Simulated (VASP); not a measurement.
Set up this calculation in VASP 6.6.1, as the native input.

| Item | Value |
| --- | --- |
| Task | relaxation of cell and atoms |
| Functional | LDA |
| Potentials or basis | VASP PAW LDA potentials, release 64 (In_d, Te) |
| Cutoff | 600 eV |
| k mesh | 12 × 12 × 12 |
| Occupations | gaussian, width 0.1 eV |
| Spin | no spin polarisation |
| Dipole correction | no |
| Further INCAR settings | ALGO = Normal; EDIFF = 1e-06; IBRION = 2; EDIFFG = -0.005; NSW = 70; ISIF = 3 |

The structure of InTe lies in POSCAR:

```
InTe
1.0
    0.0000000000      3.1433782211      3.1433782211
    3.1433782211      0.0000000000      3.1433782211
    3.1433782211      3.1433782211      0.0000000000
In Te
1 1
Direct
    0.0000000000      0.0000000000      0.0000000000
    0.5000000000      0.5000000000      0.5000000000
```

These files were run (other wordings do the same):

INCAR

```
SYSTEM = InTe
PREC = Accurate
ENCUT = 600
EDIFF = 1E-6
ISMEAR = 0
SIGMA = 0.1
LREAL = .FALSE.
LASPH = .TRUE.
NELM = 100
ALGO = Normal
ISIF = 3
LWAVE = .FALSE.
LCHARG = .FALSE.
GGA = CA
IBRION = 2
NSW = 70
EDIFFG = -0.005
```

KPOINTS

```
Automatic mesh
0
G
  12 12 12
  0 0 0
```

Potentials or basis: VASP PAW LDA potentials, release 64 (In_d, Te).

The run is started by

```bash
$ cat potpaw_LDA.64/In_d/POTCAR potpaw_LDA.64/Te/POTCAR > POTCAR
$ mpirun -np 1 vasp_std > vasp.out
```

It gave:

The relaxed volume is 28.40 Å³/atom and the relaxed cell is a = 4.315 Å, b = 4.315 Å, c = 4.315 Å, α = 60.00°, β = 60.00°, γ = 60.00°. The space group after relaxing (to 0.05 Å) is Fm-3m (No. 225). The energy gained by relaxing is 34.7 meV/atom, the ionic steps are 3 and the pressure after relaxing is 0.0 GPa. The band gap on the k mesh is none (metal or under the smearing width).

It took 78 s on 1 thread of AMD EPYC 9R45 (Zen 5) (shared host), peak memory 0.2 GiB.
